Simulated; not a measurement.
Crystal: TaSeS.

```
CELL_PARAMETERS angstrom
3.43333 0.00000 0.00000
-1.71666 2.97335 0.00000
0.00000 0.00000 6.39995
ATOMIC_POSITIONS crystal
Ta 0.00000 0.00000 0.01060
Se 0.66667 0.33333 0.74391
S 0.33333 0.66667 0.24549
```

The cell comes from a database or a generator and needn't be the stable form of this composition.

Base run:

* Program: an electronic-structure code
* Functional: PBEsol
* Potentials or basis: built-in PAW
* Cutoff: 420 eV (not typed: the program's choice for these potentials)
* k mesh: 9 × 9 × 4
* Occupations: fermi-dirac, width 0.05 eV
* Spin: no spin polarisation

Its results: band gap on the k mesh none (metal or under the smearing width); pressure -4.4 GPa; largest force 0.425 eV/Å.

Task: The run is repeated on the same cell with these changes: hubbard terms from none to Ta d U = 2 eV; hubbard projectors from none to ortho-atomic (the default). What comes out?

Result: Band gap on the k mesh none (metal or under the smearing width); pressure -3.5 GPa; largest force 0.393 eV/Å.

Caveats: spin-orbit coupling is left out, which moves the levels of the heavy elements; this functional lacks dispersion, which binds the layers, so the pressure and a relaxed spacing across them are unreliable; the PAW data sets come from PBE, with cores solved anew for the run's functional, which leaves a small shift of forces and pressure; U without spin polarisation on a metal has little footing (some runs).

Wall-clock times with 3 atoms in the input: PBEsol band structure, 22 s; PBEsol+U band structure, 24 s. They ran on 2 threads of Intel Xeon at 2.5 GHz (Skylake/Cascade Lake). Launch command: `dft run input.yaml --threads 2 --pin off --max-ram 5632MiB --backend cpu --events-out ev --progress --plain --runs-dir out`. The times give a sense of scale, and aren't a controlled comparison. The hosts were shared with other jobs. The program was a development build.
